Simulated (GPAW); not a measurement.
TaC:

```
CELL_PARAMETERS angstrom
0.00000 2.22300 2.22300
2.22300 0.00000 2.22300
2.22300 2.22300 0.00000
ATOMIC_POSITIONS crystal
Ta 0.00000 0.00000 0.00000
C 0.50000 0.50000 0.50000
```

Program: GPAW 26.7.0. Alike in all runs: no spin polarisation; cell as given; k mesh 10 × 10 × 10; cutoff (eV) 800. Hardware: 1 thread of Arm Neoverse V1, with other jobs on the host.

Q: Order these runs on this cell by their wall time, lowest first.
A. task band structure; level BLYP; potentials or basis PAW data sets generated in the run's folder for this functional, pw; smearing fermi-dirac 0.05 eV; eigensolver davidson; band path GXWKGLUWLK,UX; band points 80
B. task band structure; level r2SCAN; potentials or basis GPAW PAW data sets (gpaw-data 1.2.1), pw; smearing fermi-dirac 0.05 eV; band path GXWKGLUWLK,UX; band points 60
C. task single point; level PBE; potentials or basis GPAW PAW data sets (gpaw-data 1.2.1), pw; smearing gaussian 0.028 eV

A: C (22 s), A (46 s), B (120 s).
